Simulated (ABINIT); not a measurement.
The system is CsI.

```
Cs I
1.0
     4.56670    0.00000    0.00000
     0.00000    4.56670    0.00000
     0.00000    0.00000    4.56670
Cs I
1 1
Direct
  0.00000 0.00000 0.00000
  0.50000 0.50000 0.50000
```

```yaml
Program: ABINIT 10.8.3 (patched build)
Task: single point
Functional: PBE
Potentials_or_basis: JTH PAW PBE v2.0
Cutoff: 544 eV
k_mesh: 6 × 6 × 6
Occupations: fermi-dirac, width 0.05 eV
Spin: no spin polarisation
```

On this cell: pressure 0.7 GPa; largest force zero by symmetry; band gap on the k mesh 3.88 eV, indirect (least direct gap 3.96 eV).

The same run follows on a disturbed copy (atoms moved at random, drawn with an rms of 0.05 Å):

```
CELL_PARAMETERS angstrom
4.56670 0.00000 0.00000
0.00000 4.56670 0.00000
0.00000 0.00000 4.56670
ATOMIC_POSITIONS crystal
Cs 0.00359 0.99980 0.00891
I 0.50622 0.50069 0.49032
```

Question: What does the disturbed cell give?

Answer: The energy moves by +1.3 meV/atom; pressure 0.7 GPa; largest force 0.068 eV/Å; band gap on the k mesh 3.88 eV, indirect (least direct gap 3.97 eV).

Forces in eV/Å, atoms in the order of the input:
```
Cs   0.013  0.003 -0.067
I   -0.013 -0.003  0.067
```

Caveats: spin-orbit coupling is left out, which moves the levels of the heavy elements.

A k mesh can miss the band edges.

Of two timed runs behind this (PBE single point; inputs of 2 atoms), the shorter took 21 s of wall time and the longer 91 s, on one thread of Intel Xeon at 2.7 GHz. Launch command: `abinit run.abi > log 2>&1`. The hosts were shared with other jobs.
